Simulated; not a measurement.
Method: DFT PBE, scalar-relativistic, plane waves, PAW.

Levels along Γ–M–K–Γ–A–L–H–A | L–M | H–K–H2, in eV from the Fermi level, sorted by energy at each point. Points in fractions of the primitive reciprocal vectors: Γ (0.000 0.000 0.000), M (0.500 0.000 0.000), K (0.333 0.333 0.000), A (0.000 0.000 0.500), L (0.500 0.000 0.500), H (0.333 0.333 0.500), H2 (0.333 0.333 -0.500).
```csv
point,"k (1/Å, with 2π)",band 36,band 37,band 38,band 39,band 40,band 41,band 42
Γ,0.000,-0.98,-0.98,-0.07,0.17,0.17,0.64,0.64
-,0.101,-0.99,-0.99,-0.10,0.18,0.19,0.57,0.67
-,0.203,-1.03,-0.97,-0.20,0.23,0.26,0.44,0.74
-,0.304,-1.07,-0.92,-0.36,0.23,0.30,0.41,0.84
-,0.405,-1.09,-0.85,-0.54,0.07,0.38,0.53,0.83
-,0.507,-1.10,-0.83,-0.67,-0.09,0.43,0.65,0.73
-,0.608,-1.10,-0.94,-0.65,-0.22,0.47,0.66,0.75
M,0.709,-1.07,-1.05,-0.62,-0.27,0.48,0.64,0.74
-,0.768,-1.08,-1.01,-0.61,-0.27,0.49,0.64,0.73
-,0.826,-1.10,-0.98,-0.57,-0.28,0.51,0.65,0.72
-,0.885,-1.14,-0.95,-0.53,-0.28,0.54,0.67,0.72
-,0.943,-1.18,-0.93,-0.49,-0.30,0.57,0.69,0.73
-,1.002,-1.22,-0.91,-0.45,-0.32,0.61,0.71,0.74
-,1.060,-1.27,-0.90,-0.42,-0.34,0.65,0.71,0.75
K,1.119,-1.31,-0.89,-0.38,-0.38,0.69,0.69,0.76
-,1.236,-1.21,-0.90,-0.47,-0.29,0.59,0.74,0.78
-,1.353,-1.12,-0.86,-0.59,-0.17,0.52,0.68,0.79
-,1.470,-1.13,-0.72,-0.69,-0.01,0.47,0.56,0.81
-,1.587,-1.14,-0.84,-0.46,0.15,0.39,0.43,0.89
-,1.704,-1.07,-0.94,-0.25,0.24,0.30,0.40,0.77
-,1.821,-1.01,-0.98,-0.11,0.19,0.20,0.55,0.67
Γ,1.938,-0.98,-0.98,-0.07,0.17,0.17,0.64,0.64
-,2.032,-0.96,-0.96,-0.10,0.15,0.15,0.61,0.61
-,2.127,-0.92,-0.92,-0.17,0.09,0.09,0.55,0.55
-,2.221,-0.84,-0.84,-0.27,0.01,0.01,0.48,0.48
-,2.316,-0.74,-0.74,-0.35,-0.09,-0.09,0.40,0.40
-,2.410,-0.64,-0.64,-0.39,-0.18,-0.18,0.32,0.32
-,2.505,-0.55,-0.55,-0.41,-0.26,-0.26,0.26,0.26
A,2.599,-0.51,-0.51,-0.41,-0.30,-0.30,0.23,0.23
-,2.701,-0.55,-0.52,-0.39,-0.30,-0.30,0.19,0.26
-,2.802,-0.55,-0.51,-0.36,-0.30,-0.24,0.10,0.26
-,2.903,-0.54,-0.48,-0.38,-0.18,-0.05,0.01,0.17
-,3.005,-0.58,-0.54,-0.43,-0.19,-0.09,0.21,0.26
-,3.106,-0.62,-0.59,-0.47,-0.30,-0.15,0.27,0.40
-,3.207,-0.66,-0.61,-0.48,-0.38,-0.20,0.21,0.53
L,3.309,-0.68,-0.61,-0.48,-0.40,-0.22,0.18,0.58
-,3.367,-0.67,-0.61,-0.49,-0.41,-0.21,0.19,0.59
-,3.426,-0.66,-0.63,-0.51,-0.44,-0.20,0.23,0.63
-,3.484,-0.67,-0.64,-0.55,-0.46,-0.18,0.29,0.67
-,3.543,-0.69,-0.67,-0.59,-0.47,-0.16,0.36,0.70
-,3.601,-0.70,-0.69,-0.62,-0.48,-0.15,0.45,0.70
-,3.660,-0.72,-0.70,-0.66,-0.48,-0.14,0.54,0.67
H,3.718,-0.74,-0.69,-0.69,-0.48,-0.14,0.61,0.61
-,3.835,-0.71,-0.69,-0.63,-0.46,-0.14,0.49,0.67
-,3.952,-0.70,-0.65,-0.55,-0.38,-0.14,0.44,0.59
-,4.069,-0.65,-0.58,-0.45,-0.29,-0.07,0.38,0.38
-,4.186,-0.58,-0.49,-0.38,-0.21,0.03,0.09,0.19
-,4.303,-0.54,-0.47,-0.36,-0.28,-0.19,0.07,0.25
-,4.420,-0.56,-0.53,-0.38,-0.31,-0.30,0.18,0.27
A,4.537,-0.51,-0.51,-0.41,-0.30,-0.30,0.23,0.23
L,4.537,-0.68,-0.61,-0.48,-0.40,-0.22,0.18,0.58
-,4.632,-0.75,-0.69,-0.48,-0.35,-0.09,0.18,0.58
-,4.726,-0.87,-0.70,-0.55,-0.22,0.13,0.20,0.61
-,4.821,-1.01,-0.77,-0.62,-0.18,0.27,0.35,0.69
-,4.915,-1.09,-0.89,-0.68,-0.20,0.36,0.55,0.74
-,5.010,-1.05,-0.99,-0.69,-0.24,0.43,0.67,0.74
-,5.104,-1.07,-1.04,-0.65,-0.27,0.47,0.66,0.74
M,5.199,-1.07,-1.05,-0.62,-0.27,0.48,0.64,0.74
H,5.199,-0.74,-0.69,-0.69,-0.48,-0.14,0.61,0.61
-,5.293,-0.93,-0.57,-0.57,-0.45,0.08,0.60,0.60
-,5.388,-1.11,-0.49,-0.49,-0.47,0.35,0.55,0.55
-,5.482,-1.26,-0.53,-0.47,-0.47,0.52,0.52,0.60
-,5.577,-1.39,-0.62,-0.48,-0.48,0.53,0.53,0.80
-,5.671,-1.43,-0.72,-0.47,-0.47,0.57,0.57,0.84
-,5.766,-1.36,-0.81,-0.44,-0.44,0.63,0.63,0.78
K,5.860,-1.31,-0.89,-0.38,-0.38,0.69,0.69,0.76
-,5.955,-1.30,-0.95,-0.31,-0.31,0.72,0.74,0.74
-,6.049,-1.28,-0.97,-0.25,-0.25,0.54,0.67,0.67
-,6.144,-1.23,-0.94,-0.22,-0.22,0.34,0.57,0.57
-,6.238,-1.13,-0.84,-0.25,-0.25,0.14,0.52,0.52
-,6.333,-0.99,-0.70,-0.37,-0.37,-0.04,0.53,0.53
-,6.427,-0.84,-0.57,-0.54,-0.54,-0.17,0.57,0.57
H2,6.522,-0.74,-0.69,-0.69,-0.48,-0.14,0.61,0.61
```

The cell has space group P-31m, 7 atoms and 78 electrons in the valence of the PAW potentials, and holds 2 elements, among them O; it is relaxed at this level.

Cutoff 420 eV, k mesh 12×12×8. No spin polarisation.

Q: Which material gives these bands?

A: Ti₆O, conventional cell a = 5.114 Å, b = 5.114 Å, c = 4.749 Å, α = 90.00°, β = 90.00°, γ = 120.00°. Other compounds weren't ruled out.

Spin polarisation was left out, and a magnetic state may lie lower.

It was relaxed from a cell as deposited in COD.

Wall time of the runs with 7 atoms in the input, where recorded: PBE cell relaxation, 49 s; PBE single point, 74 s. They ran on one thread of AMD EPYC 9R45 (Zen 5). Launch command: `dft run input.yaml --threads 1 --pin off --max-ram 2560MiB --backend cpu --events-out ev --progress --plain --runs-dir out`. This isn't a like-for-like benchmark. The hosts were shared, so the times are rough. The program was a development build.
